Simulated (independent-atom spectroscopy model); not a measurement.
ZrCl: calculated X-ray and electron spectroscopy data

Density 4.701 g/cm³ (from a cell in the Crystallography Open Database); formula mass 127 g/mol; mass fractions Zr 72.0 %, Cl 28.0 %.

**Electron mean free paths.** Computed with TPP-2M (inelastic) and free-atom Dirac partial waves (elastic, transport); the effective attenuation length for overlayers is L = λ(1 − 0.738 ω) with albedo ω = λ/(λ + λ_tr). The TPP-2M gap parameter is set to 0, which shortens the paths if the solid is an insulator. Both formulas are extrapolated above 2 keV.

TPP-2M valence count per formula unit: 11; free-electron plasmon energy 18.4 eV.

```
energy (eV)  inelastic λ (nm)  elastic (nm)  transport (nm)  albedo  attenuation length (nm)
        300             0.891         0.528            1.91   0.319                    0.681
       1000              2.09          1.03            7.13   0.227                     1.74
       1060              2.19          1.06            7.69   0.221                     1.83
       1400              2.72          1.26            11.1   0.197                     2.32
       2000              3.60          1.57            18.0   0.167                     3.16
       2330              4.07          1.73            22.4   0.154                     3.61
       3000              5.00          2.03            32.1   0.135                     4.51
      10000              13.7          4.74             204   0.063                     13.0
```

**Electron-excited X-ray lines.** Calculated thin-foil intensities (RBEB ionisation, xraylib yields and rates) for an ideal detector. Only a fixed set of main lines is modelled (Kα, Kβ; from Sc Lℓ, Lη, Lα, Lβ1-4,6,15, Lγ1-3; from Gd Mα and Mβ, which are rough), and Siegbahn partners within 80 eV are merged at their weighted mean. Lines under 0.5 % are left out.

Conditions: 200 keV beam, spectrum up to 20 keV.

```
energy (keV)  assignment  relative intensity
       1.792       Zr Lℓ                 3.9
       1.876       Zr Lη                 1.4
       2.042    Zr Lα1,2               100.0
       2.124      Zr Lβ1                41.3
       2.171      Zr Lβ6                0.63
       2.196    Zr Lβ3,4                 6.6
       2.219   Zr Lβ2,15                 1.2
       2.304      Zr Lγ1                0.51
       2.503    Zr Lγ2,3                0.96
       2.622    Cl Kα1,2                90.7
       2.816    Cl Kβ1,3                 7.3
      15.691      Zr Kα2                17.6
      15.775      Zr Kα1                33.7
      17.662    Zr Kβ1,3                 8.4
      17.969      Zr Kβ2                 1.2
```

**Core-loss edges.** Calculated core-loss signals from Born partial cross sections, each subshell integrated from its own tabulated edge; fine structure, white lines and giant resonances are missing. Listed are K, p, d and f edges from 35 to 3200 eV; where a pair is split by more than 0.35 of the window only the lower edge is given, and overlap of windows is ignored.

Conditions: 300 keV beam, collection semi-angle 20 mrad, window 100 eV.

| edge (eV) | assignment | relative intensity | cross section (b) |
| --- | --- | --- | --- |
| 179 | Zr M4,5 | 100.0 | 37600 |
| 200 | Cl L2,3 | 89.1 | 33500 |
| 330 | Zr M2,3 | 11.7 | 4400 |
| 2223 | Zr L3 | 0.35 | 131 |
| 2822 | Cl K | 0.085 | 31.8 |

**Photoelectron survey.** Peak areas are calculated for a homogeneous solid (computed cross sections, dipole angular factors, TPP-2M paths, tabulated binding energies of the elements, no chemical shifts). The TPP-2M gap parameter is set to 0, which shortens the paths if the solid is an insulator. At this photon energy non-dipole terms are ignored and TPP-2M is extrapolated. Listed are full shells bound by more than 14 eV, with kinetic energy above 150 eV and area above 1 % of the strongest (a doublet is listed only if both partners pass the cuts on binding and kinetic energy, and then whole if its stronger partner passes 1 %); Auger lines and the 2s levels of N, O and F are left out, and shallow levels are bands in real solids.

Conditions: photon energy 2984.3 eV, 90° between source and analyser.

```tsv
binding energy (eV)	assignment	relative intensity
18.0	Cl 3s	1.3
27.1	Zr 4p3/2	4.7
28.5	Zr 4p1/2	2.5
50.6	Zr 4s	3.6
178.8	Zr 3d5/2	11.6
181.1	Zr 3d3/2	8.1
200.0	Cl 2p3/2	4.5
202.0	Cl 2p1/2	2.3
270.0	Cl 2s	11.9
329.8	Zr 3p3/2	32.8
343.5	Zr 3p1/2	17.3
430.3	Zr 3s	19.3
2223.0	Zr 2p3/2	100.0
2307.0	Zr 2p1/2	48.5
2532.0	Zr 2s	25.5
2822.0	Cl 1s	27.1
```
